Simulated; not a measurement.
**Epitaxial strain in CrB$_{2}$: moduli and critical thickness**

The calculation used DFT r2SCAN, scalar-relativistic, plane waves, PAW. Run with 500 eV cutoff, 24×24×18 k-mesh, Gaussian smearing of 0.10 eV, collinear spin.

Reference structure (relaxed):

```xyz
3
Lattice="2.9802 0.0000 0.0000 -1.4901 2.5810 0.0000 0.0000 0.0000 3.0548" Properties=species:S:1:pos:R:3 pbc="T T T"
Cr    0.0000    0.0000    0.0000
B     0.0000    1.7206    1.5274
B     1.4901    0.8603    1.5274
```

The a-b plane is strained alike in both directions, as on a substrate, while c and the atoms relax within the symmetry that the strain leaves. Stress is positive in compression; energies are free energies at the smearing used, per atom. In a metal the modulus and the response of c depend on the k mesh and the smearing, and in simple metals such as Al they can be off by tens of per cent.

With moments and this functional the run may sit in a state above the lowest one.

```csv
strain (%),c (Å),σ in plane (GPa),ΔE (meV/atom)
-1.0,3.0706,7.38,3.65
+0.0,3.0549,0.19,0.00
+1.0,3.0406,-6.58,3.18
```

Q: Get the biaxial modulus twice, from the stresses and from the energies of the innermost pair.

A: From stress: M = −Δσ/Δε = (7.38 − (-6.58)) / 0.020 = 698 GPa. Two in-plane directions each store σε/2, so the energy density is Mε²: M = (mean ΔE)/(V ε²) = 3.41 meV / (7.832 Å³ × 0.010²) × 0.16022 GPa Å³/meV = 698 GPa. The two agree.

Q: How does c respond, and up to what thickness can a film with 1 % or 2 % misfit stay coherent on a thick substrate?

A: c answers with ε_c = −0.49 ε. In an isotropic solid that ratio is 2ν/(1 − ν), so ν = r/(2 + r) = 0.20. A film of thickness h stores Mε²h per area, 69.8 mJ/m² per nm at 1 %. The Matthews–Blakeslee balance for pure edge misfit dislocations, h = b/(8πf(1 + ν)) × (ln(h/b) + 1), with b taken as the in-plane vector a = 2.98 Å, solved by iteration, gives 3.4 nm at f = 1 % and 1.2 nm at 2 %. This is an isotropic estimate in which the moduli cancel; the real Burgers vector, glide system, anisotropy and slow kinetics can shift it by a factor of a few, mostly upward.

Wall-clock times with 3 atoms in the input, where recorded: r2SCAN single point, 1.7 min; r2SCAN cell relaxation (2 runs), 4.8 to 4.9 min each. They ran on one thread of Arm Neoverse V1. Launch command: `dft run input.yaml --threads 1 --pin off --max-ram 2560MiB --backend cpu --events-out ev --progress --plain --runs-dir out`. This isn't a like-for-like benchmark. The hosts were shared, so the times are rough. The program was a development build.
